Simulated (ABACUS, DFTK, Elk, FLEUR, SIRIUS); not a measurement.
**BN: energy against volume and a worked fit**

Symmetry: F-43m, No. 216, cubic system. Conventional cell: a = 3.626 Å, b = 3.626 Å, c = 3.626 Å, α = 90.00°, β = 90.00°, γ = 90.00°. N (site symmetry -43m) is surrounded by 4 B at 1.57 Å. B (site symmetry -43m) has 4 N at 1.57 Å as nearest neighbours.

The cell is a database's computed one, not the measured one.

The cell was scaled at fixed shape and fractions and run with SIRIUS, all-electron FP-LAPW, apw+lo standard; PBEsol, k mesh 13 × 13 × 13 on the cell of 2 atoms, fermi-dirac occupations of 0.05 eV, no spin polarisation, no spin-orbit coupling. Energies are those that the program minimises, any entropy of the smearing included.

| V (Å³/atom) | energy over the lowest row (meV/atom) |
| --- | --- |
| 5.6017 | 14.46 |
| 5.7209 | 4.03 |
| 5.8401 | 0.00 |
| 5.9593 | ? |
| 6.0785 | 9.36 |
| 6.1977 | 21.62 |
| 6.3168 | 38.32 |

Question: Fit the third-order Birch-Murnaghan form, give V0, B0 and B′, and predict the energy left open.

Answer: With y = (V0/V)^(2/3), E = E0 + (9 V0 B0/16) [(y - 1)³ B′ + (y - 1)² (6 - 4y)]. Least squares through the rows shown give V0 = 5.8585 Å³/atom, E0 = -0.04 meV, B0 = 385.5 GPa (1 eV/Å³ = 160.218 GPa) and B′ = 3.65, with a largest miss of 0.04 meV. At V = 5.9593 the form with these constants gives 1.99 meV; the run gave 2.02 meV an atom. Other set-ups at this level, from all their volumes (Å³/atom, GPa): ABACUS, PseudoDojo NC SR 0.4.1 PBEsol standard, plane waves: V0 5.869, B0 385.1; DFTK, PseudoDojo SR PBEsol 0.4.1 standard (PBEsol): V0 5.869, B0 385.1; Elk, all-electron APW+lo, large basis: V0 5.862, B0 386; FLEUR, all-electron, FLAPW: V0 5.861, B0 385.8. Measured volume: 5.906 Å³/atom at 295 K (arxiv:cond-mat/0702656), so the fit lies -0.8 % from it. Measured modulus: 395 GPa at 300 K (arxiv:1208.3664), so the fit lies -2.4 % from it. The runs are for a static lattice.

Wall time with 2 atoms in the input: PBEsol single point in Elk, 46 min on 4 threads. The hosts were shared with other jobs, which can slow a run.
